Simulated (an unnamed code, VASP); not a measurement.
# Cross-check of Na27Cl28 (start site: Cl_i (8-fold void)) between VASP and the unnamed code

Wanted: the spread between two codes on one cell, functional and k mesh. Of the first pair: The structure shown is the start of the unnamed-code relaxation below; VASP solves that cell, so the two are compared at the walk's first step.

Method: plane waves, with VASP 6.6.1 beside it; HSE06, in the unnamed code.

## (1) The structure

The cell holds 55 atoms: 27 Na and 28 Cl. Cell: a = 11.883 Å, b = 11.883 Å, c = 11.883 Å, α = 60.0°, β = 60.0°, γ = 60.0°. It derives from NaCl (NaCl (Fm-3m)). Nearest the centre at fractional (0.250, 0.250, 0.917): Cl55 at 0.01 Å, Na10 at 2.50 Å, Na13 at 2.51 Å, Na15 at 2.51 Å, Na4 at 2.52 Å, Cl39 at 2.99 Å, Cl28 at 3.00 Å, Cl33 at 3.01 Å. The cell carries charge −1.

Structure file:

```cif
data_structure
_symmetry_space_group_name_H-M 'P 1'
_symmetry_Int_Tables_number 1
_cell_length_a 11.8835
_cell_length_b 11.8835
_cell_length_c 11.8835
_cell_angle_alpha 60.000
_cell_angle_beta 60.000
_cell_angle_gamma 60.000
_cell_volume 1186.63
loop_
_atom_site_label
_atom_site_type_symbol
_atom_site_fract_x
_atom_site_fract_y
_atom_site_fract_z
_atom_site_occupancy
Na1 Na 0.99484 0.99604 0.00226 1
Na2 Na 0.99484 0.99599 0.34005 1
Na3 Na 0.99926 0.00025 0.66693 1
Na4 Na 0.99012 0.33635 0.00287 1
Na5 Na 0.99531 0.33521 0.33957 1
Na6 Na 0.99492 0.33569 0.66257 1
Na7 Na 0.99505 0.67335 0.00195 1
Na8 Na 0.00158 0.66605 0.33260 1
Na9 Na 0.99488 0.67348 0.66258 1
Na10 Na 0.33488 0.99197 0.00336 1
Na11 Na 0.33435 0.99622 0.33984 1
Na12 Na 0.33446 0.99619 0.66275 1
Na13 Na 0.33564 0.33671 0.00284 1
Na14 Na 0.33119 0.33243 0.33462 1
Na15 Na 0.33536 0.33698 0.65764 1
Na16 Na 0.33121 0.66827 0.99887 1
Na17 Na 0.33122 0.66840 0.33463 1
Na18 Na 0.33439 0.67353 0.66259 1
Na19 Na 0.67217 0.99625 0.00190 1
Na20 Na 0.66486 0.00281 0.33262 1
Na21 Na 0.67209 0.99621 0.66272 1
Na22 Na 0.66697 0.33244 0.99885 1
Na23 Na 0.66712 0.33239 0.33473 1
Na24 Na 0.67225 0.33545 0.66270 1
Na25 Na 0.66701 0.66838 0.99886 1
Na26 Na 0.66504 0.66609 0.33257 1
Na27 Na 0.66491 0.66622 0.66926 1
Cl28 Cl 0.14610 0.14662 0.22615 1
Cl29 Cl 0.16779 0.16898 0.49810 1
Cl30 Cl 0.14563 0.14700 0.81372 1
Cl31 Cl 0.16492 0.50203 0.16858 1
Cl32 Cl 0.16487 0.50233 0.49724 1
Cl33 Cl 0.14590 0.56022 0.81328 1
Cl34 Cl 0.16480 0.83081 0.16874 1
Cl35 Cl 0.16784 0.83175 0.49811 1
Cl36 Cl 0.16785 0.83173 0.83554 1
Cl37 Cl 0.50098 0.16603 0.16856 1
Cl38 Cl 0.50101 0.16610 0.49731 1
Cl39 Cl 0.55855 0.14717 0.81360 1
Cl40 Cl 0.49912 0.50031 0.16686 1
Cl41 Cl 0.50104 0.50216 0.49737 1
Cl42 Cl 0.50101 0.50230 0.83241 1
Cl43 Cl 0.50094 0.83105 0.16858 1
Cl44 Cl 0.50442 0.83193 0.49834 1
Cl45 Cl 0.50095 0.83097 0.83269 1
Cl46 Cl 0.82953 0.16602 0.16881 1
Cl47 Cl 0.83061 0.16890 0.49826 1
Cl48 Cl 0.83049 0.16897 0.83546 1
Cl49 Cl 0.82990 0.50204 0.16844 1
Cl50 Cl 0.83074 0.50557 0.49825 1
Cl51 Cl 0.82957 0.50230 0.83247 1
Cl52 Cl 0.83061 0.83183 0.17209 1
Cl53 Cl 0.83053 0.83191 0.49833 1
Cl54 Cl 0.83045 0.83182 0.83540 1
Cl55 Cl 0.24896 0.25094 0.91649 1
```

## (2) the unnamed code: relaxation, HSE06

The unnamed code runs on its PAW soft_1 files.

The two programs are compared at the cell with which this relaxation starts, whose forces are those of its first step.

Input file input.yaml:

```yaml
crystal:
  checkpoint: "../qm1.relax.run"
  host: checkpoint
total_charge: -1
basis:
  ecutwfc: 420
  xc_grid: 2
hamiltonian:
  xc: hse06
  pseudopotentials: { kind: paw, paw: { folder: soft_1 } }
kpoints:
  mp_grid: { grid: [1, 1, 1] }
scf:
  occupations: { method: fixed }
  max_iter: 60
output:
  forces: true
  charged_corrections:
    epsilon: 2.56
    static_epsilon: 6.02
    defect_position: [0.25, 0.25, 0.916667]
relax:
  f_tol: 0.03
  max_steps: 40
  escape_saddle: false
checkpoint:
  read: "../qm1.relax.run"
  write: "../qm1.hrelax.run"
  compress: false
  write_wavefunctions: true
  write_every: 100000
```

Command:

```bash
$ dft run input.yaml --threads 4 --pin off --max-ram 14131MiB --backend cpu --events-out ev --progress --plain --runs-dir out
```

Numbers of over 12 decimals in the logs are rounded to 6 here.

What it wrote:

```text
Warning: checkpoint.read: hamiltonian.xc differs: saved pbesol, current hse06; the SCF iterates under this deck's functional from the saved state
crystal.checkpoint: the structure is that of <dir>, a `relax` run, at its step 6: its result, under pbesol at a charge of -1 e; 55 atoms read, 0 with a starting moment; this deck's functional is hse06; crystal.structure_sha256 for this input is
exact exchange: scf.exx.singularity resolves to wigner_seitz, which cuts the screened interaction at the faces of the exchange supercell's Wigner-Seitz cell, so that each pair interacts once, at the shortest of its separations (the periodic images that this leaves out come, for a point-like exchange hole, to about 0.002 eV on a filled level). The cut falls within the interaction's reach, and what an exchange supercel [...]
Engine: dft, aarch64-unknown-linux-gnu
Pseudopotentials: kind: paw
Pseudopotential: Na, paw, valence charge 9, recommended cutoff 420 eV (normal), soft_1/Na.paw
Pseudopotential: Cl, paw, valence charge 7, recommended cutoff 420 eV (normal), soft_1/Cl.paw
Functional definition: HSE06
  parameter a = 0.25
  parameter omega = 0.11/bohr
  exchange = pbe_x - a*pbe_x_sr(omega) + a*exact_x_sr(omega)
  correlation = pbe_c
davidson cushion auto → on  (no smearing: the cushion is to keep the highest requested band from converging to the state above it; pin scf.eigensolver.cushion to override)
Crystal: 55 atoms, lattice volume = 1186.628 Å³
Basis set: ecut = 420 eV, 23289 PW (Γ), exchange–correlation on 160×160×160 points (8 copies of the dense FFT grid, shifted against one another)
Bands: 275, of which v1, the nominal top of the filled ones, is band 220 counted from 1 (219 counted from 0)
Symmetry: 1 space group operations
Space group: P1 (ITA 1), of the structure as read, at distance tolerance 1.1e-4 Å
k-points: 1
Non-local potential: Na, projectors of the file, l = 0: 3, l = 1: 2, l = 2: 1
Non-local potential: Cl, projectors of the file, l = 0: 2, l = 1: 2, l = 2: 1
PAW form: soft (Blöchl's): semilocal exchange-correlation on the pseudo side does not see the compensation charge
PAW frozen core: Na, regenerated for the run's functional, and the local potential with it (the file was generated under x = pbe(κ = 0.804, μ = 0.219515), c = pbe(β = 0.066725))
PAW frozen core: Cl, regenerated for the run's functional, and the local potential with it (the file was generated under x = pbe(κ = 0.804, μ = 0.219515), c = pbe(β = 0.066725))
PAW one-centre angular grid: Na, 110 points (default); XC on 96 Gauss nodes
PAW one-centre angular grid: Cl, 110 points (default); XC on 64 Gauss nodes
Initial density: read from a saved state, or passed on in memory by an earlier SCF of this step, an earlier step, the calling program or the single point that the run made first
Initial wavefunctions: pseudopotential atomic-orbital guess
Functional: x = pbe(κ = 0.804, μ = 0.219515), c = pbe(β = 0.066725), warm-up for x = pbe(κ = 0.804, μ = 0.219515) + 0.25 (exact − pbe) at short range (hse, ω = 0.207870 Å⁻¹), c = pbe(β = 0.066725); HSE06 as pw.x's `hse` composes it (authors' and Libxc's form: `xc: wpbeh`)
iter 1 solved again at ethr=9.68e-5 eV; its pass at ethr=1.00e-1 eV (dr2=4.26e-1 eV) is discarded
SCF iter   1: F=—  HF=-70451.321919 eV  |F-HF|=—  |Δ(HF+E_count)|=         —  Δρ=3.70e-3  dr2=1.86e-1  ethr=9.68e-5  ⟨swp⟩=9.0  Hψ=2408  notcnv=0  reapply=1
preconditioner: auto → none  [insulator: Δε(μ)=3.735 eV  Ē_g=12.355 eV  n_scr=258 (ndim 8)  ℏωp=16.1 eV  f_vac=0.023]
iter 2 solved again at ethr=1.30e-6 eV; its pass at ethr=4.24e-5 eV (dr2=5.71e-3 eV) is discarded
SCF iter   2: F=—  HF=-70451.255746 eV  |F-HF|=—  |Δ(HF+E_count)|=   6.62e-2  Δρ=9.75e-4  dr2=5.62e-3  ethr=1.30e-6  ⟨swp⟩=4.0  Hψ=1376  notcnv=0
SCF iter   3: F=—  HF=-70451.255835 eV  |F-HF|=—  |Δ(HF+E_count)|=   8.85e-5  Δρ=3.84e-4  dr2=1.07e-3  ethr=1.28e-6  ⟨swp⟩=3.0  Hψ=666  notcnv=0
[...]
atom  42  Cl     0.00131955    -0.00204735    -0.00198517
  atom  43  Na    -0.00073937     0.00127143     0.00065701
  atom  44  Cl    -0.00688034     0.00183365     0.00033828
  atom  45  Na     0.00057226     0.00198093     0.00009234
  atom  46  Cl    -0.00587422     0.00531090    -0.00509719
  atom  47  Na    -0.00099687    -0.00037939    -0.00552033
  atom  48  Cl    -0.00317351     0.00975693     0.00112007
  atom  49  Na    -0.00010446     0.00077683     0.00119779
  atom  50  Cl    -0.00500726    -0.00392358     0.00597423
  atom  51  Na     0.00051118     0.00003834     0.00065106
  atom  52  Cl     0.00501629     0.00707793     0.00517684
  atom  53  Na    -0.00100564    -0.00175324     0.00177207
  atom  54  Cl    -0.00162151     0.00050716    -0.00053759
  atom  55  Cl    -0.00931821    -0.00429087    -0.00971863
  max |Σ_I F_I| component: 5.90e-4 eV/Å
--- Charged-cell corrections in eV (Makov–Payne, q = -1.000 e, ε = 6.020) ---
  F (periodic)     = -70477.895060  (uncorrected; the corrections below are reported, never added to it)
  E_corr1          = +0.326282  (monopole, q²α_M/2εL)
  F Makov-Payne    = -70477.568777  (F + E_corr1; no measured alignment; for a localised charge, not one spread in a band: unchecked)
  no potential alignment in this run, which stands beside a crystal: run the host's input off dft write-host-input, and read the two finished runs by dft place-levels (neither reads a slab, a wire or a sheet, whose cell leaves a vacuum)
--- Band table (eV) ---
  k-point 0: bands = [... 216 lower, 0.7140, 1.9356, 1.9416, 1.9532, 6.9523, 8.7330, 8.7337, 8.7348, ... 26 higher]
  guard bands above this table: 25 of the run's 275 bands. The solve was not asked for them (output.publish_guard_bands: true or output.eigenvalues: true publishes all)
--- Relaxed structure (1 steps of the walk, 1 accepted, 0 SCFs on fresh bases) ---
  F+E_penalty+E_count = -70477.89505951 eV   max|allowed force component| = 2.344e-2 eV/Å
  atoms:
    - { symbol: Na, position: [-0.00515536, -0.00396137, 0.00225813] }
    - { symbol: Cl, position: [0.146095, 0.146624, 0.226151] }
    - { symbol: Na, position: [-0.0051635, -0.00401352, 0.340050] }
    - { symbol: Cl, position: [0.167786, 0.168981, 0.498104] }
    - { symbol: Na, position: [-0.000736464, 0.0002487, 0.666930] }
    - { symbol: Cl, position: [0.145626, 0.147000, 0.813717] }
    - { symbol: Na, position: [-0.00987651, 0.336351, 0.00286912] }
    - { symbol: Cl, position: [0.164921, 0.502029, 0.168575] }
    - { symbol: Na, position: [-0.00468569, 0.335208, 0.339572] }
    - { symbol: Cl, position: [0.164871, 0.502331, 0.497236] }
    - { symbol: Na, position: [-0.00508001, 0.335693, 0.662574] }
    - { symbol: Cl, position: [0.145895, 0.560223, 0.813284] }
    - { symbol: Na, position: [-0.00494782, 0.673348, 0.00194506] }
    - { symbol: Cl, position: [0.164797, 0.830806, 0.168735] }
    - { symbol: Na, position: [0.00157794, 0.666051, 0.332599] }
    - { symbol: Cl, position: [0.167835, 0.831747, 0.498106] }
    - { symbol: Na, position: [-0.00512302, 0.673475, 0.662577] }
    - { symbol: Cl, position: [0.167848, 0.831727, 0.835535] }
    - { symbol: Na, position: [0.334884, -0.00803082, 0.00335563] }
    - { symbol: Cl, position: [0.500983, 0.166025, 0.168559] }
    - { symbol: Na, position: [0.334350, -0.00378004, 0.339836] }
    - { symbol: Cl, position: [0.501011, 0.166101, 0.497311] }
    - { symbol: Na, position: [0.334464, -0.00381081, 0.662755] }
    - { symbol: Cl, position: [0.558554, 0.147166, 0.813605] }
    - { symbol: Na, position: [0.335643, 0.336707, 0.00283783] }
    - { symbol: Cl, position: [0.499120, 0.500312, 0.166857] }
    - { symbol: Na, position: [0.331186, 0.332433, 0.334622] }
    - { symbol: Cl, position: [0.501044, 0.502159, 0.497369] }
    - { symbol: Na, position: [0.335360, 0.336982, 0.657640] }
    - { symbol: Cl, position: [0.501010, 0.502303, 0.832411] }
    - { symbol: Na, position: [0.331213, 0.668271, -0.00112673] }
    - { symbol: Cl, position: [0.500942, 0.831054, 0.168575] }
    - { symbol: Na, position: [0.331218, 0.668402, 0.334626] }
    - { symbol: Cl, position: [0.504423, 0.831934, 0.498337] }
    - { symbol: Na, position: [0.334393, 0.673530, 0.662589] }
    - { symbol: Cl, position: [0.500949, 0.830966, 0.832690] }
    - { symbol: Na, position: [0.672166, -0.00375087, 0.0019049] }
    - { symbol: Cl, position: [0.829529, 0.166020, 0.168813] }
    - { symbol: Na, position: [0.664858, 0.00280849, 0.332622] }
    - { symbol: Cl, position: [0.830608, 0.168898, 0.498260] }
    - { symbol: Na, position: [0.672095, -0.00379319, 0.662721] }
    - { symbol: Cl, position: [0.830493, 0.168969, 0.835464] }
    - { symbol: Na, position: [0.666967, 0.332437, -0.00115467] }
    - { symbol: Cl, position: [0.829899, 0.502040, 0.168437] }
    - { symbol: Na, position: [0.667124, 0.332391, 0.334733] }
    - { symbol: Cl, position: [0.830744, 0.505567, 0.498251] }
    - { symbol: Na, position: [0.672249, 0.335453, 0.662703] }
    - { symbol: Cl, position: [0.829572, 0.502303, 0.832467] }
    - { symbol: Na, position: [0.667006, 0.668378, -0.00113525] }
    - { symbol: Cl, position: [0.830607, 0.831827, 0.172093] }
    - { symbol: Na, position: [0.665039, 0.666091, 0.332570] }
    - { symbol: Cl, position: [0.830530, 0.831907, 0.498328] }
    - { symbol: Na, position: [0.664906, 0.666218, 0.669264] }
    - { symbol: Cl, position: [0.830455, 0.831819, 0.835402] }
    - { symbol: Cl, position: [0.248964, 0.250937, 0.916492] }
```

Elapsed: 1.7 min, on 4 threads of Arm Neoverse V1, shared host; peak memory 2.2 GiB.

## (3) VASP: single point, HSE06, start cell, pair 1

The same cell, functional and mesh now go to VASP, with its own data sets.

Lines of VASP's logs that name or quote its potential files are left out.

The run reads the wave functions of an earlier VASP run, which isn't shown here.

Input file INCAR:

```
SYSTEM = Na27Cl28
PREC = Accurate
ENCUT = 400
EDIFF = 1E-06
NELM = 100
ISMEAR = 0
SIGMA = 0.01
LREAL = Auto
ALGO = Normal
LHFCALC = .TRUE.
AEXX = 0.25
GGA = PE
HFSCREEN = 0.208
LASPH = .TRUE.
NELECT = 386
NBANDS = 231
PRECFOCK = Fast
LORBIT = 11
LWAVE = .FALSE.
LCHARG = .FALSE.
ISIF = 2
```

Input file POSCAR:

```
Na27Cl28
1.0
    0.0000000000      8.4028819047      8.4028819047
    8.4028819047      0.0000000000      8.4028819047
    8.4028819047      8.4028819047      0.0000000000
Na Cl
27 28
Direct
    0.9948446259      0.9960386210      0.0022581538
    0.9948365334      0.9959864960      0.3400495250
    0.9992634670      0.0002487242      0.6669303536
    0.9901235075      0.3363506749      0.0028691347
    0.9953142862      0.3352082693      0.3395720102
    0.9949199572      0.3356928054      0.6625737530
    0.9950521737      0.6733481518      0.0019450470
    0.0015779110      0.6660505364      0.3325988669
    0.9948769362      0.6734751915      0.6625775018
    0.3348839162      0.9919691838      0.0033556345
    0.3343499923      0.9962199278      0.3398364433
    0.3344635843      0.9961891646      0.6627548814
    0.3356430011      0.3367065647      0.0028377764
    0.3311862563      0.3324328524      0.3346224583
    0.3353599434      0.3369816489      0.6576404456
    0.3312126758      0.6682713221      0.9988732437
    0.3312179716      0.6684022891      0.3346262070
    0.3343929537      0.6735304107      0.6625889264
    0.6721654623      0.9962491440      0.0019049417
    0.6648577909      0.0028085007      0.3326215377
    0.6720947127      0.9962068371      0.6627213810
    0.6669668292      0.3324371962      0.9988453366
    0.6671243942      0.3323913785      0.3347328371
    0.6722487075      0.3354525902      0.6627034109
    0.6670061609      0.6683775952      0.9988647942
    0.6650390382      0.6660909392      0.3325701267
    0.6649061671      0.6662179790      0.6692637197
    0.1460952342      0.1466244574      0.2261512207
    0.1677855307      0.1689811919      0.4981037515
    0.1456257524      0.1470000428      0.8137174933
    0.1649214538      0.5020287739      0.1685753193
    0.1648714710      0.5023312892      0.4972363705
    0.1458951838      0.5602230346      0.8132843086
    0.1647965562      0.8308057972      0.1687353239
    0.1678355136      0.8317474980      0.4981061316
    0.1678480688      0.8317273263      0.8355354246
    0.5009834183      0.1660251228      0.1685594914
    0.5010113849      0.1661008111      0.4973107497
    0.5585536073      0.1471659383      0.8136046749
    0.4991195934      0.5003125175      0.1668572778
    0.5010438142      0.5021589078      0.4973688846
    0.5010097188      0.5023024895      0.8324106633
    0.5009423609      0.8310537479      0.1685752003
    0.5044228930      0.8319339816      0.4983367668
    0.5009489658      0.8309656234      0.8326905078
    0.8295293899      0.1660201245      0.1688129758
    0.8306077104      0.1688981847      0.4982597099
    0.8304926309      0.1689688747      0.8354639015
    0.8298991440      0.5020398415      0.1684370334
    0.8307440922      0.5055672028      0.4982513794
    0.8295715183      0.5023034416      0.8324674295
    0.8306069964      0.8318266970      0.1720932790
    0.8305295230      0.8319070266      0.4983284958
    0.8304549057      0.8318193186      0.8354022560
    0.2489639297      0.2509368243      0.9164922924
```

Input file KPOINTS:

```
Automatic mesh
0
Gamma
1 1 1
0 0 0
```

Potentials, in the order of the species: Na_pv and Cl (PBE family, release 64).

Command:

```bash
$ export OMP_NUM_THREADS=3
$ mpirun -np 1 vasp_gam
```

What it wrote:

```text
[banner, memory and clock lines left out]
running    1 mpi-ranks, on    1 nodes
[...]
Offloading initialized ...    1 GPUs detected
[...]
LDA part: xc-table for (Slater+PW92), standard interpolation
 found WAVECAR, reading the header
 POSCAR, INCAR and KPOINTS ok, starting setup
[...]
reading WAVECAR
 the WAVECAR file was read successfully
 initial charge from wavefunction
 entering main loop
       N       E                     dE             d eps       ncg     rms          rms(c)
DAV:   1    -0.211517678756E+03   -0.21152E+03   -0.44009E+00   508   0.526E+00    0.257E+00
DAV:   2    -0.211562310115E+03   -0.44631E-01   -0.41740E-01   564   0.258E+00    0.148E+00
DAV:   3    -0.211558252761E+03    0.40574E-02   -0.22106E-02   636   0.625E-01    0.856E-01
DAV:   4    -0.211557115184E+03    0.11376E-02   -0.31930E-03   540   0.197E-01    0.528E-01
DAV:   5    -0.211557015062E+03    0.10012E-03   -0.73572E-04   532   0.782E-02    0.324E-01
DAV:   6    -0.211557030482E+03   -0.15419E-04   -0.14261E-04   548   0.347E-02    0.195E-01
DAV:   7    -0.211557039705E+03   -0.92237E-05   -0.32622E-05   540   0.179E-02    0.113E-01
DAV:   8    -0.211557042912E+03   -0.32071E-05   -0.13389E-05   484   0.111E-02    0.658E-02
DAV:   9    -0.211557043159E+03   -0.24703E-06   -0.68148E-06   436   0.771E-03
   1 F= -.21155704E+03 E0= -.21155704E+03  d E =-.445255E-36
```

From OUTCAR (step 3):

```text
  Total       22.5425496     22.6585669     22.7091875      0.0646089      0.0750275      0.0941473
  in kB       30.4367895     30.5934353     30.6617828      0.0872345      0.1013015      0.1271170
  external PRESSURE =      30.5640025 kB  Pullay stress =       0.0000000 kB

 POSITION                                       TOTAL-FORCE (eV/Angst)
 -----------------------------------------------------------------------------------
      8.38857      8.37854     16.72916         0.001523      0.001123     -0.002191
     11.22655     11.21689     16.72865        -0.001109     -0.001662     -0.001526
      5.60623     14.00083      8.39878        -0.000688     -0.000547     -0.000469
      2.85042      8.34400     11.14621         0.004819     -0.001454     -0.000887
      5.67010     11.21689     11.18022         0.004283     -0.003735      0.000846
      8.38832     13.92772     11.18098         0.000907     -0.001507      0.001581
      5.67441      8.37765     14.01937         0.000824      0.000092     -0.001899
      8.39153      2.80805      5.61000         0.002250     -0.002738     -0.001030
     11.22669     13.92739     14.01897        -0.000281     -0.002576     -0.000269
      8.36360      2.84219     11.14939        -0.004022      0.003429     -0.001449
     11.22672      5.66511     11.18062        -0.002902      0.001409      0.000859
     13.93991      8.37951     11.18132        -0.002357      0.000504      0.001577
      2.85315      2.84421      5.64967         0.002098      0.002680      0.002690
      5.60519      5.59471      5.57631         0.000755      0.002573      0.000833
[...]
-----------------------------------------------------------------------------------
    total drift:                               -0.000984     -0.004692      0.003087

  FREE ENERGIE OF THE ION-ELECTRON SYSTEM (eV)
  ---------------------------------------------------
  free  energy   TOTEN  =      -211.5570431594 eV

  energy  without entropy=     -211.5570431594  energy(sigma->0) =     -211.55704316

[... 3 further parts left out ...]
[key lines of the parts left out:]
E-fermi :   0.1998
```

The run ends at a pressure of 3.06 GPa, with forces up to 0.021 eV/Å.

## (4) Side by side

Known differences besides the potentials themselves: exact exchange at q = 0 is treated differently, which shows on coarse meshes; VASP keeps PBE cores, the unnamed code makes them for the functional; fixed occupations in the unnamed code, narrow Gaussian smearing in VASP; the cutoff is 420 eV in the unnamed code and 400 eV in VASP (PREC = Accurate, projectors in real space); VASP takes a coarser grid for exact exchange (PRECFOCK = Fast). Total energies have different zeros and are not compared.

The largest component of a force difference here is 10 meV/Å. The cell carries a charge of -1 e against a uniform background, so its pressure also hangs on how the neutralising background is counted, and in a defect's cell a gap may be the spacing between its levels.

## (5) the unnamed code: relaxation, HSE06

This run makes the geometry at which the two programs are then compared.

The structure compared here is the end of the unnamed-code relaxation.

This is the run of step 2 again, met here at its other cell.

[end of part 1 of 2]

[Lines on the potential files, build, host, timing and source positions are cut from VASP's logs without a mark.]

[Logs are printed without paths, hosts, clocks, repeated set-up lines and the standing remarks that a program may print on its own settings, such as how far it seeks lower states.]

[Hosts, paths, dates, database ids (printed as entryN), source tags and the programs' standing remarks are cut or masked in the printed files.]

[VASP runs that did not converge can be left out without a line of their own.]
